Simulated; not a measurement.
# Band structure of ScS

```xyz
2
Lattice="0.0000 2.5830 2.5830 2.5830 0.0000 2.5830 2.5830 2.5830 0.0000" Properties=species:S:1:pos:R:3 pbc="T T T"
Sc    2.5830    2.5830    2.5830
S     0.0000    0.0000    0.0000
```

Atom numbers follow the list: Sc1, S2.

The cell is COD entry 1539525, as deposited and not checked against the literature; nothing was relaxed.

Spin polarisation is left out, and whether a magnetic state lies lower isn't shown here.

Level of theory: DFT, r2SCAN, all-electron LAPW, scalar-relativistic.

Sampling and basis: a Γ-centred 10×10×10 k mesh, Fermi–Dirac smearing of 0.02 eV, basis error target 0.25 meV/atom, no spin polarisation.

Points in fractions of the reciprocal vectors of this cell: Γ (0, 0, 0), X (0.5, 0, 0.5), U (0.625, 0.25, 0.625), K (0.375, 0.375, 0.75), L (0.5, 0.5, 0.5), W (0.5, 0.25, 0.75). The path joins them by straight lines in the order Γ–X–U–K–Γ–L–W–X; legs that retrace an earlier one aren't tabulated. Energies are in eV from the Fermi level.

Problem. Metal or insulator at this level of theory?

Solution. No gap opens: metallic or semimetallic.

Problem. Tabulate bands 9 to 16, counted from the lowest band of the run, along the path.

Solution. 
| k (1/Å) | point | band 9 | band 10 | band 11 | band 12 | band 13 | band 14 | band 15 | band 16 |
| --- | --- | --- | --- | --- | --- | --- | --- | --- | --- |
| 0.00 | Γ | -16.61 | -3.48 | -3.48 | -3.48 | -0.39 | -0.39 | -0.39 | 0.15 |
| 0.24 |  | -16.46 | -4.49 | -3.76 | -3.76 | -0.63 | 0.14 | 0.14 | 0.23 |
| 0.49 |  | -16.09 | -5.93 | -4.23 | -4.23 | -1.19 | 0.44 | 1.21 | 1.21 |
| 0.73 |  | -15.71 | -6.80 | -4.56 | -4.56 | -1.77 | 0.72 | 2.05 | 2.05 |
| 0.97 |  | -15.49 | -7.02 | -4.73 | -4.73 | -2.18 | 0.96 | 2.32 | 2.32 |
| 1.22 | X | -15.43 | -6.98 | -4.77 | -4.77 | -2.32 | 1.05 | 2.33 | 2.33 |
| 1.30 |  | -15.42 | -6.97 | -4.90 | -4.80 | -2.21 | 1.12 | 2.32 | 2.32 |
| 1.39 |  | -15.39 | -6.93 | -5.21 | -4.87 | -1.90 | 1.31 | 2.27 | 2.31 |
| 1.47 |  | -15.35 | -6.87 | -5.61 | -4.97 | -1.50 | 1.61 | 2.21 | 2.28 |
| 1.56 |  | -15.30 | -6.78 | -6.03 | -5.09 | -1.04 | 2.00 | 2.11 | 2.24 |
| 1.65 | U | -15.25 | -6.67 | -6.43 | -5.21 | -0.55 | 1.99 | 2.17 | 2.46 |
| 1.80 |  | -15.23 | -6.72 | -6.43 | -5.37 | -0.13 | 1.70 | 2.20 | 2.46 |
| 1.94 |  | -15.21 | -6.82 | -6.26 | -5.60 | 0.49 | 1.15 | 2.22 | 2.47 |
| 2.09 |  | -15.21 | -6.82 | -6.26 | -5.60 | 0.49 | 1.15 | 2.22 | 2.47 |
| 2.24 |  | -15.23 | -6.72 | -6.43 | -5.37 | -0.13 | 1.70 | 2.20 | 2.46 |
| 2.39 | K | -15.25 | -6.67 | -6.43 | -5.21 | -0.55 | 1.99 | 2.17 | 2.46 |
| 2.65 |  | -15.22 | -7.18 | -6.18 | -5.45 | 1.05 | 1.46 | 1.78 | 2.06 |
| 2.91 |  | -15.50 | -7.01 | -5.47 | -5.33 | 0.80 | 1.11 | 1.44 | 2.03 |
| 3.17 |  | -16.00 | -5.96 | -4.82 | -4.62 | 0.19 | 0.39 | 0.78 | 1.29 |
| 3.42 |  | -16.44 | -4.44 | -4.01 | -3.83 | -0.24 | -0.17 | 0.07 | 0.51 |
| 3.68 | Γ | -16.61 | -3.48 | -3.48 | -3.48 | -0.39 | -0.39 | -0.39 | 0.15 |
| 3.89 |  | -16.50 | -4.15 | -3.81 | -3.81 | -0.21 | -0.21 | -0.19 | 0.61 |
| 4.10 |  | -16.17 | -5.47 | -4.45 | -4.45 | 0.14 | 0.23 | 0.23 | 1.70 |
| 4.31 |  | -15.73 | -6.78 | -5.03 | -5.03 | 0.59 | 0.85 | 0.85 | 2.97 |
| 4.52 |  | -15.32 | -7.74 | -5.40 | -5.40 | 1.28 | 1.49 | 1.49 | 3.49 |
| 4.73 | L | -15.14 | -8.10 | -5.53 | -5.53 | 1.79 | 1.79 | 2.07 | 2.48 |
| 4.91 |  | -15.15 | -7.99 | -5.62 | -5.51 | 1.47 | 1.74 | 2.00 | 2.97 |
| 5.08 |  | -15.17 | -7.69 | -5.84 | -5.48 | 1.12 | 1.42 | 2.03 | 3.27 |
| 5.25 |  | -15.20 | -7.23 | -6.08 | -5.52 | 0.90 | 1.03 | 2.15 | 2.90 |
| 5.42 |  | -15.22 | -6.70 | -6.26 | -5.71 | 0.80 | 0.80 | 2.21 | 2.37 |
| 5.59 | W | -15.22 | -6.33 | -6.33 | -5.96 | 0.77 | 0.77 | 2.02 | 2.34 |
| 5.72 |  | -15.24 | -6.57 | -6.02 | -5.86 | 0.00 | 1.41 | 1.92 | 2.34 |
| 5.84 |  | -15.30 | -6.76 | -5.66 | -5.59 | -0.79 | 1.71 | 1.88 | 2.33 |
| 5.96 |  | -15.36 | -6.88 | -5.28 | -5.23 | -1.52 | 1.44 | 2.16 | 2.33 |
| 6.08 |  | -15.41 | -6.96 | -4.93 | -4.91 | -2.09 | 1.17 | 2.29 | 2.33 |
| 6.20 | X | -15.43 | -6.98 | -4.77 | -4.77 | -2.32 | 1.05 | 2.33 | 2.33 |

Timing: the run behind this (2 atoms in its input) took 18 s of wall time on one thread (processor not recorded). The program was a development build.
